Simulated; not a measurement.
## Ti2InN: competing structures

Theory: DFT PBE, scalar-relativistic, plane waves, PAW. All cells share a 420 eV cutoff and Γ-centred k meshes spaced at most 0.3 Å⁻¹ (0.19 for metals, 2π included).

These are static lattice energies at zero pressure. Larger cells and other orderings weren't all tried, so the list isn't exhaustive. For metals, differences of a few meV/atom aren't resolved. No run is spin-polarised.

| # | started from | space group | atoms | V (Å³/atom) | ΔE (meV/atom) | gap on mesh (eV) |
| --- | --- | --- | --- | --- | --- | --- |
| 1 | database cell | P6_3/mmc (No. 194) | 8 | 14.6 | 0 | 0.00 |
| 2 | sites of a reported ZnCu2Ni cell | P4/mmm (No. 123) | 4 | 15.3 | 1659 | 0.00 |

The lowest structure: Space group P6_3/mmc (No. 194), hexagonal, a = 3.095 Å, c = 14.032 Å. Ti has 3 N at 2.10 Å; In is coordinated by 6 Ti at 3.00 Å and 6 In at 3.10 Å; around N lie 6 Ti at 2.10 Å. Its energy against the elements is -1.07 eV/atom. Formation energies are uncorrected and refer to the lowest elemental structures computed at the same level (N₂ as a molecule).

```xyz
8
Lattice="3.0951 0.0000 0.0000 -1.5476 2.6805 0.0000 0.0000 0.0000 14.0319" Properties=species:S:1:pos:R:3 pbc="T T T"
Ti    1.5476    0.8935    5.9125
Ti    0.0000    1.7870    8.1194
Ti    0.0000    1.7870   12.9284
Ti    1.5476    0.8935    1.1035
In    1.5476    0.8935   10.5239
In    0.0000    1.7870    3.5080
N     0.0000    0.0000    0.0000
N     0.0000    0.0000    7.0159
```

The second: Space group P4/mmm (No. 123), tetragonal, a = 3.853 Å, c = 4.118 Å. Ti is coordinated by 4 Ti at 2.72 Å, 4 In at 2.82 Å and 4 N at 2.82 Å; around In lie 4 N at 2.72 Å and 8 Ti at 2.82 Å; N is coordinated by 4 In at 2.72 Å and 8 Ti at 2.82 Å.

Run times: 8 of the runs behind this took 4 s to 2.4 min of wall time each (median 40 s), on 1 to 4 threads of AMD EPYC 7R43 (Zen 3) or Arm Neoverse V1 (where recorded). Of these: PBE relaxation (2 atoms), 25 s on one thread; PBE cell relaxation (4 runs), 50 s to 2.4 min each on one thread. The times give a sense of scale, and aren't a controlled comparison. Some hosts were shared, so the times are rough. The program was a development build.
